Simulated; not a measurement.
Space group R-3m:H (No. 166). a = 3.616 Å, b = 3.616 Å, c = 25.868 Å, α = 90.00°, β = 90.00°, γ = 120.00°
| atom | site | symmetry | x | y | z |
| --- | --- | --- | --- | --- | --- |
| Y | 3a | -3m | 0.0000 | 0.0000 | 0.0000 |
| Y | 6c | 3m | 0.3333 | 0.6667 | 0.8885 |

Equation of state of this Y structure (not necessarily the ground state), with shape and atoms relaxed at each volume where symmetry leaves them free. It has no gap at any of these volumes. Computed with DFT PBE, scalar-relativistic, plane waves, PAW.

Settings: cutoff 420 eV, Γ-centred mesh 15×15×15 on the computed 3-atom cell, Gaussian smearing of 0.10 eV; no spin polarisation.

```json
{"V (Å³/atom)": "29.611", "E − E(largest V) (meV/atom)": "0.81", "P (GPa)": "4.35"}
{"V (Å³/atom)": "30.587", "E − E(largest V) (meV/atom)": "-20.47", "P (GPa)": "2.72"}
{"V (Å³/atom)": "31.563", "E − E(largest V) (meV/atom)": "-32.38", "P (GPa)": "1.28"}
{"V (Å³/atom)": "32.539", "E − E(largest V) (meV/atom)": "-36.01", "P (GPa)": "0.01"}
{"V (Å³/atom)": "33.516", "E − E(largest V) (meV/atom)": "-32.32", "P (GPa)": "-1.11"}
{"V (Å³/atom)": "34.492", "E − E(largest V) (meV/atom)": "-22.19", "P (GPa)": "-2.10"}
{"V (Å³/atom)": "35.793", "E − E(largest V) (meV/atom)": "0.00", "P (GPa)": "-3.24"}
```

Question: Fit a third-order Birch–Murnaghan equation to E(V).

Answer: V0 = 32.52 Å³/atom, B0 = 40 GPa, B0' = 3.2.

This form isn't the element's structure at ambient conditions.

Cost: 6 of the runs behind this (PBE fixed-volume relaxation; inputs of 3 atoms) took 59 s to 2.1 min of wall time each (median 95 s), on one thread of Intel Xeon Platinum 8259CL (Skylake/Cascade Lake). Launch command: `dft run input.yaml --threads 1 --pin off --max-ram 2560MiB --backend cpu --events-out ev --progress --plain --runs-dir out`. The hosts were shared with other jobs. The program was a development build.
